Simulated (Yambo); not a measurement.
# TlBr (Pm-3m) in Yambo: notebook

One crystal, TlBr, is run at these levels: PBEsol; tasks: optical spectrum.

All numbers are computed with Yambo 5.3.0; they aren't measurements. Logs are shortened: lines on timing, memory, paths and dates and some standing lists are left out, and cuts for length are marked.

## Step 1: Starting point

It takes space group Pm-3m (No. 221, cubic). Conventional cell: a = 3.980 Å, b = 3.980 Å, c = 3.980 Å, α = 90.00°, β = 90.00°, γ = 90.00°. Tl (site symmetry m-3m) has 8 Br at 3.45 Å as nearest neighbours. Around Br (site symmetry m-3m) lie 8 Tl at 3.45 Å.

## Step 2: Optical spectrum, PBEsol

optics3.in

```
optics
chi
Chimod= "IP"
% BndsRnXd
 1 | 25 |
%
% LongDrXd
 1 | 1 | 1 |
%
% QpntsRXd
 1 | 1 |
%
% EnRngeXd
 0 | 15 | eV
%
% DmRngeXd
 0.1 | 0.1 | eV
%
ETStpsXd= 150
```

scf.in

```
&CONTROL
  calculation = 'scf'
  prefix = 'pwscf'
  outdir = './tmp'
  pseudo_dir = './pseudo'
/
&SYSTEM
  ibrav = 0
  A = 3.98
  nat = 2
  ntyp = 2
  ecutwfc = 62
  nbnd = 16
  occupations = 'smearing'
  smearing = 'fd'
  degauss = 0.00367493
  force_symmorphic = .true.
/
&ELECTRONS
  conv_thr = 4d-10
  electron_maxstep = 120
  mixing_beta = 0.5
/
ATOMIC_SPECIES
Tl   204.3800 Tl.upf
Br    79.9040 Br.upf
CELL_PARAMETERS alat
   1.0000000000    0.0000000000    0.0000000000
   0.0000000000    1.0000000000    0.0000000000
   0.0000000000    0.0000000000    1.0000000000
ATOMIC_POSITIONS alat
Tl     0.0000000000    0.0000000000    0.0000000000
Br     0.5000000000    0.5000000000    0.5000000000
K_POINTS automatic
12 12 12 0 0 0
```

nscf.in

```
&CONTROL
  calculation = 'nscf'
  prefix = 'pwscf'
  outdir = './tmp'
  pseudo_dir = './pseudo'
/
&SYSTEM
  ibrav = 0
  A = 3.98
  nat = 2
  ntyp = 2
  ecutwfc = 62
  nbnd = 30
  occupations = 'fixed'
  force_symmorphic = .true.
/
&ELECTRONS
  conv_thr = 1d-08
  diago_full_acc = .true.
  diago_thr_init = 1d-06
/
ATOMIC_SPECIES
Tl   204.3800 Tl.upf
Br    79.9040 Br.upf
CELL_PARAMETERS alat
   1.0000000000    0.0000000000    0.0000000000
   0.0000000000    1.0000000000    0.0000000000
   0.0000000000    0.0000000000    1.0000000000
ATOMIC_POSITIONS alat
Tl     0.0000000000    0.0000000000    0.0000000000
Br     0.5000000000    0.5000000000    0.5000000000
K_POINTS automatic
12 12 12 0 0 0
```

Potentials or basis: PseudoDojo 0.4.1 SR PBEsol standard.

Run with:

```
> OMP_NUM_THREADS=1 pw.x -in scf.in > scf.out
> OMP_NUM_THREADS=1 pw.x -in nscf.in > nscf.out
> cd tmp/pwscf.save; p2y; mv SAVE ../..; cd ../..
> OMP_NUM_THREADS=1 yambo
> OMP_NUM_THREADS=1 yambo -F optics3.in -J optics3 -C optics3_out
```

Yambo's report:

```text
[... sections 02.01 to 02.04 as in the set-up run ...]

  [02.05] Energies & Occupations
  ==============================

  [X] === General ===
  [X] Electronic Temperature                        :  0.000000  0.000000 [eV K]
  [X] Bosonic    Temperature                        :  0.000000  0.000000 [eV K]
  [X] Finite Temperature mode                       : no
  [X] El. density                                   :  0.31723E+24 [cm-3]
  [X] Fermi Level                                   :  5.188848 [eV]

  [X] === Gaps and Widths ===
  [X] Conduction Band Min                           :  1.737556 [eV]
  [X] Valence Band Max                              :  0.000000 [eV]
  [X] Filled Bands                                  :  10
  [X] Empty Bands                                   :  11  30
  [X] Direct Gap                                    :  1.737556 [eV]
  [X] Direct Gap localized at k                     :   7
  [X] Indirect Gap                                  :  1.737556 [eV]
  [X] Indirect Gap between kpts                     :   7   7
  [X] Last valence band width                       :  1.961141 [eV]
  [X] 1st conduction band width                     :  5.140982 [eV]

 [03] Transferred momenta grid and indexing
 ==========================================

 IBZ Q-points                                      :   84
 BZ  Q-points                                      :  1728

 K/Q-points units:
 rlu = crystal or reduced units; cc = cartesian coordinates; iku = interal k-units

 Q [ 1]         [rlu]:  0.000000  0.000000  0.000000
 Q [ 2]         [rlu]:  0.000000  0.000000  0.083333
 Q [ 3]         [rlu]:  0.000000  0.000000  0.166667
 Q [ 4]         [rlu]:  0.000000  0.000000  0.250000
 Q [ 5]         [rlu]:  0.000000  0.000000  0.333333
 Q [ 6]         [rlu]:  0.000000  0.000000  0.416667
 Q [ 7]         [rlu]:  0.000000  0.000000 -0.500000
 Q [ 8]         [rlu]:  0.000000  0.083333  0.083333
 Q [ 9]         [rlu]:  0.000000  0.083333  0.166667
 Q [10]         [rlu]:  0.000000  0.083333  0.250000
 Q [11]         [rlu]:  0.000000  0.083333  0.333333
 Q [12]         [rlu]:  0.000000  0.083333  0.416667
 Q [13]         [rlu]:  0.000000  0.083333 -0.500000
 Q [14]         [rlu]:  0.000000  0.166667  0.166667
 Q [15]         [rlu]:  0.000000  0.166667  0.250000
[... 33 lines left out ...]
 Q [49]         [rlu]:  0.083333 -0.500000 -0.500000
 Q [50]         [rlu]:  0.166667  0.166667  0.166667

 Remaining 34 points informations can be written running with -fatlog

 [WARNING] [Xd] User bands 1-25 break level degeneracy

 [04] Dipoles
 ============

  [04.01] Setup: observables and procedures
  =========================================

  [WF-Oscillators/G space/Transverse up loader] Normalization (few states)  min/max  :  0.13654E-16   1.0000

  [WR./optics3//ndb.dipoles]------------------------------------------------------
   Brillouin Zone Q/K grids (IBZ/BZ)                :    84  1728    84  1728
   RL vectors                                       :   4553 [WF]
   Fragmentation                                    : yes
   Electronic Temperature                           :  0.000000 [K]
   Bosonic    Temperature                           :  0.000000 [K]
   DIP band range                                   :   1  25
   DIP band range limits                            :  10  11
   DIP e/h energy range                             : -1.000000 -1.000000 [eV]
   RL vectors in the sum                            :   4553
   [r,Vnl] included                                 : yes
   Bands ordered                                    : yes
   Direct v evaluation                              : no
   Approach used                                    : G-space v
   Dipoles computed                                 : R V P [G-space]
   Wavefunctions                                    : Perdew, Burke & Ernzerhof SOL(X)+Perdew, Burke & Ernzerhof SOL(C)

  [WARNING] [r,Vnl^pseudo] included in position and velocity dipoles.

  [WARNING] In case H contains other non local terms, these are neglected

 [05] Optics
 ===========

 [X-CG] R(p) Tot o/o(of R):    9946  259200     100
```

Run time: 4.3 min. Hardware: 1 thread of Intel Xeon at 2.50GHz (Skylake/Cascade Lake), shared host; peak memory 0.28 GiB.

Results:

| Quantity | Value |
| --- | --- |
| Band gap on the k mesh, mean-field level | 1.74 eV, direct |
| Absorption peak | 4.73 eV |
| Electronic dielectric constant along the field | 6.82 |

Dielectric function (along the field direction of the input):
```
energy (eV)  real part  imaginary part
       0.30       6.85            0.12
       1.01       7.15            0.15
       1.81       7.97            0.52
       2.62       8.81            2.17
       3.32      11.52            5.23
       4.13       9.62            9.40
       4.93       1.21           11.21
       5.64      -1.26            7.67
       6.44      -0.74            4.90
       7.25      -0.68            3.78
       7.95       0.24            1.93
       8.76      -0.30            2.75
       9.56      -1.08            3.04
      10.27      -0.60            1.96
      11.07       0.31            1.50
      11.88       0.52            1.51
      12.58       0.74            1.36
      13.39       0.26            2.25
      14.19      -0.10            1.29
      15.00       0.04            1.45
```

Caveat: independent-particle spectra lack excitons; spin-orbit coupling is left out, which as a rule narrows the gap of such compounds by several tenths of an eV. Expect the measured gap to be larger: semilocal functionals such as PBEsol lack the derivative discontinuity.

## Step 3: Optical spectrum, PBEsol

optics4.in

```
optics
chi
Chimod= "HARTREE"
% BndsRnXd
 1 | 25 |
%
NGsBlkXd= 3 Ry
% LongDrXd
 1 | 1 | 0 |
%
% QpntsRXd
 1 | 1 |
%
% EnRngeXd
 0 | 20 | eV
%
% DmRngeXd
 0.2 | 0.2 | eV
%
ETStpsXd= 300
```

scf.in is that of step 2.

nscf.in is that of step 2.

Potentials or basis: PseudoDojo 0.4.1 SR PBEsol standard.

Run with:

```
> OMP_NUM_THREADS=1 pw.x -in scf.in > scf.out
> OMP_NUM_THREADS=1 pw.x -in nscf.in > nscf.out
> cd tmp/pwscf.save; p2y; mv SAVE ../..; cd ../..
> OMP_NUM_THREADS=1 yambo
> OMP_NUM_THREADS=1 yambo -F optics4.in -J optics4 -C optics4_out
```

Yambo's report:

```text
[... sections 02.01 to 02.04 as in the set-up run ...]

  [02.05] Energies & Occupations
  ==============================

  [X] === General ===
  [X] Electronic Temperature                        :  0.000000  0.000000 [eV K]
  [X] Bosonic    Temperature                        :  0.000000  0.000000 [eV K]
  [X] Finite Temperature mode                       : no
  [X] El. density                                   :  0.31723E+24 [cm-3]
  [X] Fermi Level                                   :  5.188848 [eV]

  [X] === Gaps and Widths ===
  [X] Conduction Band Min                           :  1.737556 [eV]
  [X] Valence Band Max                              :  0.000000 [eV]
  [X] Filled Bands                                  :  10
  [X] Empty Bands                                   :  11  30
  [X] Direct Gap                                    :  1.737556 [eV]
  [X] Direct Gap localized at k                     :   7
  [X] Indirect Gap                                  :  1.737556 [eV]
  [X] Indirect Gap between kpts                     :   7   7
  [X] Last valence band width                       :  1.961141 [eV]
  [X] 1st conduction band width                     :  5.140982 [eV]

 [03] Transferred momenta grid and indexing
 ==========================================

 IBZ Q-points                                      :   84
 BZ  Q-points                                      :  1728

 K/Q-points units:
 rlu = crystal or reduced units; cc = cartesian coordinates; iku = interal k-units

 Q [ 1]         [rlu]:  0.000000  0.000000  0.000000
 Q [ 2]         [rlu]:  0.000000  0.000000  0.083333
 Q [ 3]         [rlu]:  0.000000  0.000000  0.166667
 Q [ 4]         [rlu]:  0.000000  0.000000  0.250000
 Q [ 5]         [rlu]:  0.000000  0.000000  0.333333
 Q [ 6]         [rlu]:  0.000000  0.000000  0.416667
 Q [ 7]         [rlu]:  0.000000  0.000000 -0.500000
 Q [ 8]         [rlu]:  0.000000  0.083333  0.083333
 Q [ 9]         [rlu]:  0.000000  0.083333  0.166667
 Q [10]         [rlu]:  0.000000  0.083333  0.250000
 Q [11]         [rlu]:  0.000000  0.083333  0.333333
 Q [12]         [rlu]:  0.000000  0.083333  0.416667
 Q [13]         [rlu]:  0.000000  0.083333 -0.500000
 Q [14]         [rlu]:  0.000000  0.166667  0.166667
 Q [15]         [rlu]:  0.000000  0.166667  0.250000
[... 33 lines left out ...]
 Q [49]         [rlu]:  0.083333 -0.500000 -0.500000
 Q [50]         [rlu]:  0.166667  0.166667  0.166667

 Remaining 34 points informations can be written running with -fatlog

 [WARNING] [Xd] User bands 1-25 break level degeneracy

 [04] Dipoles
 ============

  [04.01] Setup: observables and procedures
  =========================================

  [WF-Oscillators/G space/Transverse up loader] Normalization (few states)  min/max  :  0.13654E-16   1.0000

  [WR./optics4//ndb.dipoles]------------------------------------------------------
   Brillouin Zone Q/K grids (IBZ/BZ)                :    84  1728    84  1728
   RL vectors                                       :   4553 [WF]
   Fragmentation                                    : yes
   Electronic Temperature                           :  0.000000 [K]
   Bosonic    Temperature                           :  0.000000 [K]
   DIP band range                                   :   1  25
   DIP band range limits                            :  10  11
   DIP e/h energy range                             : -1.000000 -1.000000 [eV]
   RL vectors in the sum                            :   4553
   [r,Vnl] included                                 : yes
   Bands ordered                                    : yes
   Direct v evaluation                              : no
   Approach used                                    : G-space v
   Dipoles computed                                 : R V P [G-space]
   Wavefunctions                                    : Perdew, Burke & Ernzerhof SOL(X)+Perdew, Burke & Ernzerhof SOL(C)

  [WARNING] [r,Vnl^pseudo] included in position and velocity dipoles.

  [WARNING] In case H contains other non local terms, these are neglected

 [05] Optics
 ===========

 [X-CG] R(p) Tot o/o(of R):    9946  259200     100
```

Wall time 5.1 min (1 thread of Intel Xeon at 2.50GHz (Skylake/Cascade Lake), shared host); peak memory 0.6 GiB.

What came out:

| Item | Value |
| --- | --- |
| Band gap on the k mesh, mean-field level | 1.74 eV, direct |
| Absorption peak | 4.82 eV |
| Electronic dielectric constant along the field | 5.79 |
| Electronic dielectric constant along the field, independent particles | 6.81 |

Dielectric function (along the field direction of the input):
| energy (eV) | real part | imaginary part |
| --- | --- | --- |
| 0.27 | 5.80 | 0.19 |
| 0.74 | 5.92 | 0.22 |
| 1.27 | 6.25 | 0.29 |
| 1.74 | 6.70 | 0.58 |
| 2.27 | 7.42 | 1.26 |
| 2.74 | 7.46 | 2.20 |
| 3.28 | 8.25 | 3.91 |
| 3.75 | 7.44 | 4.56 |
| 4.28 | 6.60 | 7.82 |
| 4.82 | 2.84 | 9.21 |
| 5.28 | -0.40 | 7.13 |
| 5.82 | -0.85 | 5.36 |
| 6.29 | -0.24 | 3.97 |
| 6.82 | -0.58 | 3.51 |
| 7.29 | -0.63 | 3.03 |
| 7.83 | -0.39 | 1.63 |
| 8.36 | 0.58 | 1.83 |
| 8.83 | 0.35 | 1.98 |
| 9.36 | 0.43 | 2.13 |
| 9.83 | -0.17 | 1.85 |
| 10.37 | -0.04 | 1.51 |
| 10.84 | 0.16 | 1.08 |
| 11.37 | 0.42 | 1.09 |
| 11.84 | 0.45 | 0.99 |
| 12.37 | 0.54 | 0.93 |
| 12.91 | 0.82 | 0.92 |
| 13.38 | 0.89 | 1.09 |
| 13.91 | 0.74 | 1.23 |
| 14.38 | 0.65 | 1.08 |
| 14.92 | 0.68 | 1.05 |
| 15.38 | 0.72 | 1.09 |
| 15.92 | 0.64 | 1.06 |
| 16.45 | 0.78 | 1.12 |
| 16.92 | 0.50 | 1.32 |
| 17.46 | 0.15 | 1.05 |
| 17.93 | 0.24 | 0.77 |
| 18.46 | 0.42 | 0.68 |
| 18.93 | 0.40 | 0.61 |
| 19.46 | 0.51 | 0.53 |
| 20.00 | 0.68 | 0.53 |

Caveat: these spectra lack excitons; spin-orbit coupling is left out, which as a rule narrows the gap of such compounds by several tenths of an eV. A k mesh can miss the band edges.

[end of part 1 of 2]
